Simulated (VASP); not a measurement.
Set up this calculation in VASP 6.6.1, as the native input.

```yaml
Task: single point
Functional: PBE
Potentials_or_basis: VASP PAW PBE potentials, release 64 (Cd_GW, Br_GW)
Cutoff: 500 eV
k_mesh: 4 × 4 × 4
Occupations: gaussian, width 0.02 eV
Spin: no spin polarisation
Further_INCAR_settings: ALGO = Fast; EDIFF = 1e-07; NBANDS = 20
```

The structure of CdBr2 lies in POSCAR:

```
CdBr2
1.0
    1.9750000000      1.1402667816      6.2233333333
   -1.9750000000      1.1402667816      6.2233333333
    0.0000000000     -2.2805335633      6.2233333333
Cd Br
1 2
Direct
    0.0000000000      0.0000000000      0.0000000000
    0.7500000000      0.7500000000      0.7500000000
    0.2500000000      0.2500000000      0.2500000000
```

These files were run (other wordings do the same):

INCAR

```
PREC     = Accurate       # precision mode
ENCUT    = 500            # plane-wave cutoff, eV
EDIFF    = 1E-7           # SCF threshold, eV
ISMEAR   = 0              # smearing method
SIGMA    = 0.02           # smearing width, eV
LREAL    = F              # projectors in reciprocal space
LASPH    = T              # aspherical terms in the spheres
NELM     = 60             # most SCF steps
ALGO     = Fast           # electronic algorithm
ISIF     = 2              # what is computed and relaxed
LWAVE    = F              # write WAVECAR
LCHARG   = F              # write CHGCAR
GGA      = PE             # functional
NBANDS   = 20             # bands
```

KPOINTS

```
Automatic mesh
0
Gamma
  4 4 4
```

Potentials or basis: VASP PAW PBE potentials, release 64 (Cd_GW, Br_GW).

Run with:

```console
$ cat potpaw_PBE.64/Cd_GW/POTCAR potpaw_PBE.64/Br_GW/POTCAR > POTCAR
$ mpirun -np 1 vasp_std > vasp.out
```

It gave:

| Item | Value |
| --- | --- |
| Pressure | 3.4 GPa |
| Largest force | 0.222 eV/Å |
| Band gap on the k mesh | 2.89 eV, indirect (least direct gap 3.04 eV) |

Caveat: the k mesh is coarse (spacing up to 0.47 Å⁻¹), so the values aren't converged; the cell's inner coordinates are idealised or old, which leaves forces on the atoms.

It took 42 s on 1 thread of Intel(R) Xeon(R) Platinum 8559C (Emerald Rapids), with other jobs on the host, peak memory 0.34 GiB.
